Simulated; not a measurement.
A surface is cut from this relaxed crystal of ScAl:

```cif
data_structure
_symmetry_space_group_name_H-M 'P 1'
_symmetry_Int_Tables_number 1
_cell_length_a 3.3444
_cell_length_b 3.3444
_cell_length_c 3.3444
_cell_angle_alpha 90.000
_cell_angle_beta 90.000
_cell_angle_gamma 90.000
_cell_volume 37.41
loop_
_atom_site_label
_atom_site_type_symbol
_atom_site_fract_x
_atom_site_fract_y
_atom_site_fract_z
_atom_site_occupancy
Sc1 Sc 0.50000 0.50000 0.50000 1
Al1 Al 0.00000 0.00000 0.00000 1
```

Miller indices refer to the conventional cell of Pm-3m (No. 221), a = 3.344 Å, b = 3.344 Å, c = 3.344 Å, α = 90.00°, β = 90.00°, γ = 90.00°.

The calculation used an electronic-structure code, DFT PBEsol, scalar-relativistic, plane waves, PAW. Cutoff 420 eV, Gaussian smearing of 0.10 eV, no spin polarisation. A dipole correction acts along the normal.

A relaxed slab with low-index faces, about a nanometre thick, has these properties:

| Quantity | Value |
| --- | --- |
| Surface energy (mean of both faces) | 1.66 J/m² |
| Work function | 3.82 eV (top), 3.43 eV (bottom) |
| Dipole of the slab along +c, per cell | -0.02 e·Å |

Q: Which low-index plane was cut, and which atoms end it?

A: The (100) plane, with Al in the top plane and Sc in the bottom one as cut, before relaxation. The planes from bottom to top: Sc, Al, Sc, Al, Sc, Al, Sc, Al.

Wall times, where recorded: PBEsol cell relaxation (2 atoms), 5.8 s on 2 threads; PBEsol single point (2 runs, 2 to 8 atoms), 1.6 to 14 s each on one thread; PBEsol relaxation (8 atoms), 53 s on one thread. They ran on various AMD EPYC, Arm Neoverse and Intel Xeon processors. This isn't a like-for-like benchmark. The hosts were shared, and the program was a development build.
